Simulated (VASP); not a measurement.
A run of VASP 6.6.1:

File INCAR:

```
PREC = Accurate ; ENCUT = 600
EDIFF = 1E-7 ; ISMEAR = 0
SIGMA = 0.1 ; LREAL = False
LASPH = True ; NELM = 100
ALGO = Normal ; ISIF = 3
LWAVE = False ; LCHARG = False
GGA = RP ; IBRION = 2
NSW = 90 ; EDIFFG = -0.005
```

The input KPOINTS:

```
Automatic mesh
0
Gamma
  14 14 14
```

Contents of POSCAR:

```
SiRu
1.0
    2.9161240700      0.0000000000      0.0000000000
    0.0000000000      2.9161240700      0.0000000000
    0.0000000000      0.0000000000      2.9161240700
Si Ru
1 1
Direct
    0.5000000000      0.5000000000      0.5000000000
    0.0000000000      0.0000000000      0.0000000000
```

Potentials or basis: VASP PAW PBE potentials, release 64 (Si, Ru_pv).

Run with:

```bash
$ cat potpaw_PBE.64/Si/POTCAR potpaw_PBE.64/Ru_pv/POTCAR > POTCAR
$ mpirun -np 1 vasp_std > vasp.out
```

Hardware: 1 thread of Intel(R) Xeon(R) Platinum 8488C (Sapphire Rapids), on a shared host.

Q: How long does it take, and how much memory?

A: It took 49 s on 1 thread of Intel(R) Xeon(R) Platinum 8488C (Sapphire Rapids), on a shared host, peak memory 0.18 GiB. Counts: scf iterations 43, k points 120, ion steps 4.
